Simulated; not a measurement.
A plane-wave DFT run (scalar-relativistic PAW potentials unless the input names others): input and command.

```yaml
crystal:
  lattice:
    - [2.8817738443, 0.0, 0.0]
    - [0.0, 2.8817738443, 0.0]
    - [0.0, 0.0, 2.8817738443]
  atoms:
    - { symbol: Ga, position: [0.5, 0.5, 0.5] }
    - { symbol: Co, position: [0.0, 0.0, 0.0], spin: 0.32 }
basis:
  ecutwfc: 420
kpoints:
  mp_grid: { grid: [14, 14, 14] }
hamiltonian:
  xc: pbe
scf:
  max_iter: 75
output:
  forces: true
  eigenvalues: true
  stress: true
magnetization:
  spin_polarized: true
```

```bash
dft run input.yaml --threads 2 --pin off --max-ram 5120MiB --backend cpu --events-out ev --progress --plain --runs-dir out
```

**Question.** Will this input run?

**Answer.** The program refuses it, because of no occupation method (scf.occupations: {"method": "gaussian", "width": 0.1} → not typed). With the sound run's settings it is accepted.

Abridged log:
```
Error: YAML parse error: `scf.occupations.method` is required: fixed only where the cell keeps a band gap throughout the run, explicit beside scf.occupations.values (under evaluate: without them), else a smearing such as fermi_dirac (scf.occupations.width is optional; its entry in the input reference gives the default)
```